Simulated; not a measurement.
**K₃B₆BrO₁₀: gradients before and after relaxing the atoms**

Start: a refined structure from the COD, atoms as given.

Space group R3m:H (No. 160); a = 10.1252, c = 8.8687 Å, γ = 120.00°.

```csv
site,Wyckoff,site symmetry,x,y,z
K,9b,.m,0.8469,0.6938,0.2164
B4,9b,.m,0.0871,0.1741,0.5452
B7,9b,.m,0.2997,0.1499,0.6611
Br,3a,3m,0.0000,0.0000,0.9950
O11,3a,3m,0.0000,0.0000,0.5512
O12,9b,.m,0.1115,0.8885,0.3891
O15,18c,1,0.2327,0.2336,0.6246
```

One atom of each set is listed; the run and its k-mesh use a cell of 20 atoms with edges of 6.55, 6.55, 6.55 Å.

All values are calculated (DFT, PBE, plane waves and PAW, scalar-relativistic, 420 eV cutoff, Γ-centred 4×4×4 k-points, Fermi–Dirac smearing 0.02 eV), not measured.

The largest force at the start is 0.27 eV/Å. Relaxing the ions at fixed cell moves them by 0.035 Å at most (atom 10, Br) and 0.015 Å rms.

| site | moved (Å) | first shell before | first shell after | V_zz before (10²¹ V/m²) | η before |
| --- | --- | --- | --- | --- | --- |
| K | 0.010 | 6 O at 2.79–2.85 Å, 2 Br at 3.31–3.33 Å; also 2 B at 3.15 Å | 6 O at 2.78–2.85 Å, 2 Br at 3.30–3.32 Å; also 2 B at 3.14 Å | 1.51 | 0.33 |
| B4 | 0.005 | 4 O at 1.45–1.53 Å | 4 O at 1.46–1.53 Å | 0.64 | 0.20 |
| B7 | 0.009 | 3 O at 1.36–1.37 Å | 3 O at 1.37–1.38 Å | 2.45 | 0.06 |
| Br | 0.035 | 6 K at 3.31–3.33 Å | 6 K at 3.30–3.32 Å | -3.04 | 0.00 |
| O11 | 0.023 | 3 B at 1.53 Å | 3 B at 1.53 Å | -13.65 | 0.00 |
| O12 | 0.021 | 2 B at 1.37–1.45 Å, angle 131° | 2 B at 1.38–1.46 Å, angle 129° | 10.56 | 0.84 |
| O15 | 0.012 | 2 B at 1.36–1.46 Å, angle 125° | 2 B at 1.37–1.47 Å, angle 124° | 8.30 | 0.05 |

Question: How do the gradients change?

Answer: 

```csv
site,V_zz after,η after,change of V_zz
K,1.50,0.30,-0.01
B4,0.63,0.21,-0.01
B7,2.45,0.07,0.00
Br,-3.25,0.00,-0.21
O11,-13.67,0.00,-0.02
O12,10.54,0.87,-0.02
O15,8.34,0.03,+0.04
```

The largest change of V_zz is on Br, from -3.04 to -3.25. In per cent, |V_zz| changes by -1 on K, 0 on B, +7 on Br, 0 to +1 on O (all sites that start above 0.5).

Run times: of two timed runs behind this (inputs of 20 atoms), the shorter took 42 s of wall time and the longer 97 s, on one thread of Arm Neoverse V1. Launch command: `dft run input.yaml --threads 1 --pin off --max-ram 2560MiB --backend cpu --events-out ev --progress --plain --runs-dir out`. The hosts were shared, so the times are rough. The program was a development build.
